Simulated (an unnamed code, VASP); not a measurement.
# Two plane-wave programs on NiO2

The input INCAR:

```
PREC = Accurate ; ENCUT = 520
EDIFF = 1E-6 ; ISMEAR = 0
SIGMA = 0.05 ; LREAL = False
LASPH = True ; NELM = 60
ALGO = Fast ; ISIF = 2
LWAVE = False ; LCHARG = False
LDIPOL = True ; IDIPOL = 3
DIPOL = 0.5 0.5 0.360 ; GGA = PE
IVDW = 12 ; NBANDS = 31
```

File KPOINTS:

```
Automatic mesh
0
Gamma
  12 12 1
```

The input POSCAR:

```
NiO2
1.0
    2.8111758300      0.0000000000      0.0000000000
   -1.4055879150      2.4345370124      0.0000000000
    0.0000000000      0.0000000000     21.2823426059
O Ni
4 2
Direct
    0.9966340669      0.9932681338      0.2114428888
    0.6632972244      0.3265944488      0.3003039384
    0.8299638911      0.9932611154      0.4201215754
    0.4966270486      0.3265874304      0.5089826250
    0.3299656456      0.6599312913      0.2558734136
    0.1632954698      0.6599242729      0.4645521002
```

Input for the unnamed code:

```yaml
crystal:
  lattice:
    - [2.81117583, 0.0, 0.0]
    - [-1.405587915, 2.4345370124, 0.0]
    - [0.0, 0.0, 21.2823426059]
  atoms:
    - { symbol: O, position: [0.9966340669, 0.9932681338, 0.2114428888] }
    - { symbol: Ni, position: [0.3299656456, 0.6599312913, 0.2558734136] }
    - { symbol: O, position: [0.6632972244, 0.3265944488, 0.3003039384] }
    - { symbol: O, position: [0.8299638911, 0.9932611154, 0.4201215754] }
    - { symbol: Ni, position: [0.1632954698, 0.6599242729, 0.4645521002] }
    - { symbol: O, position: [0.4966270486, 0.3265874304, 0.508982625] }
basis:
  ecutwfc: 420
kpoints:
  mp_grid: { grid: [12, 12, 1] }
hamiltonian:
  xc: pbe
  dispersion: d3bj
scf:
  occupations: { method: gaussian, width: 0.05 }
output:
  forces: true
  eigenvalues: true
efield:
  axis: 3
  dipole_correction: true
  ramp_width: 0.04
```

Alike in both runs: task single point; functional PBE; dispersion D3(BJ); k mesh 12 × 12 × 1; occupations gaussian, width 0.05 eV; no spin polarisation.

```csv
,VASP,unnamed code
version,VASP 6.6.1,unnamed code
potentials or method,"VASP PAW PBE potentials, release 64 (O, Ni)","scalar-relativistic, plane waves, PAW"
plane-wave cutoff (eV),520,420
valence electrons in the cell,44,60
```

|  | VASP | unnamed code | unnamed code less VASP |
| --- | --- | --- | --- |
| gap on the k mesh at the Fermi level (eV) | 1.02 | 1.05 | +0.030 |
| least direct gap on the mesh (eV) | 1.26 | 1.29 | +0.030 |
| rms of the force components (eV/Å) | 0.034 | 0.034 | +0.0001 |

The two sets of potentials don't hold the same shells in valence.

Spin polarisation is off, so any magnetic state and its effect on volume and gap are missing.

Cost of the runs:

|  | unnamed code | VASP |
| --- | --- | --- |
| wall time | 37 s | not given |
| run on | 1 thread | 1 core |
| processor | Intel Xeon Platinum 8488C (Sapphire Rapids) | Intel Xeon Platinum 8488C (Sapphire Rapids) |
| launch command | `dft run input.yaml --threads 1 --pin off --max-ram 3072MiB --backend cpu --events-out ev --progress --plain --runs-dir out` | `mpirun -np 1 vasp_std > vasp.out` |

Each time is that of a single run on a host shared with other jobs, which can slow it. A run may also have computed things that aren't shown. The unnamed code was a development build. These times show the scale of the cost.
